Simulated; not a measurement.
# ZrB: the effect of functional

Crystal: ZrB.

```
Zr B
1.0
     0.00000    2.30940    2.30940
     2.30940    0.00000    2.30940
     2.30940    2.30940    0.00000
Zr B
1 1
Direct
  0.00000 0.00000 0.00000
  0.50000 0.50000 0.50000
```

The cell isn't the ideal one: volume scaled by 0.98.

Alike in all runs:

- Program: an electronic-structure code
- Task: single point
- Potentials or basis: all-electron LAPW, scalar-relativistic
- Basis error allowed: 0.001 eV/atom
- k mesh: 10 × 10 × 10
- Occupations: fermi-dirac, width 0.05 eV
- Spin: no spin polarisation

```csv
functional,cutoff,pressure (GPa)
LDA,249 eV (chosen from the basis error),?
PBEsol,248 eV (chosen from the basis error),34.9
r2SCAN,249 eV (chosen from the basis error),42.6
```

Task: What does the run with functional LDA give?

Result: Pressure 30.7 GPa.

Timing: 3 timed runs behind this (inputs of 2 atoms) needed 4.4 to 5.8 s of wall time each, on one thread of Intel Xeon Platinum 8488C (Sapphire Rapids). The hosts were shared with other jobs. The program was a development build.
